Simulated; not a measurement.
**K₃TaS₄ — S-33 NMR of the central transition**

Cell: a measured structure from the Crystallography Open Database (COD).

Space group Pnma (No. 62); a = 9.3150, b = 10.8490, c = 9.4070 Å.

```csv
site,Wyckoff,site symmetry,x,y,z
K1,8d,1,0.5564,0.5465,0.2895
K9,4c,.m.,0.6388,0.2500,0.0827
Ta,4c,.m.,0.7140,0.2500,0.5130
S17,4c,.m.,0.4915,0.2500,0.4162
S21,4c,.m.,0.6918,0.2500,0.7532
S25,8d,1,0.8338,0.4226,0.4471
```

One atom of each set is listed.

Level of theory: DFT, PBE, plane waves and PAW, scalar-relativistic, 420 eV cutoff, Γ-centred 3×3×3 k-points, Fermi–Dirac smearing 0.02 eV.

S-33 has I = 3/2 and Q = -69.40 mb (Pyykkö 2018); at 23.5 T its Larmor frequency is ν₀ = 76.9 MHz. Only the quadrupole interaction is simulated: positions count from each site's isotropic chemical shift, and J coupling is left out, as are shift anisotropy and dipolar coupling, which fast spinning averages.

The S sites: S17 (4 atoms; 1 Ta at 2.26 Å; also 1 K at 3.29 Å); S21 (4 atoms; 1 Ta at 2.27 Å; also 5 K at 3.14–3.24 Å); S25 (8 atoms; 1 Ta at 2.27 Å; also 2 K at 3.27–3.33 Å).

Fitted components of the simulated spectrum:

```json
{"component": "A", "|C_Q| (MHz)": "0.743", "η": "0.67"}
{"component": "B", "|C_Q| (MHz)": "1.90", "η": "0.06"}
{"component": "C", "|C_Q| (MHz)": "2.69", "η": "0.22"}
```

Question: Which site most likely gives which component?

Answer: By the calculation, A is S21, B is S25, C is S17. At S25 and S17 V_zz points along its bond to Ta (within 9°) in each case.

The largest force is 0.5 eV/Å, so the atoms aren't at the calculated equilibrium and relaxing them would move these values. Without spin–orbit coupling the gradients at and beside Ta can be off by some per cent, at some sites by more.

The run behind this (32 atoms in its input) took 2.3 min of wall time on one thread of Arm Neoverse V2. The command was `dft run input.yaml --threads 1 --pin off --max-ram 3072MiB --backend cpu --events-out ev --progress --plain --runs-dir out`. The host was shared with other jobs. The program was a development build.
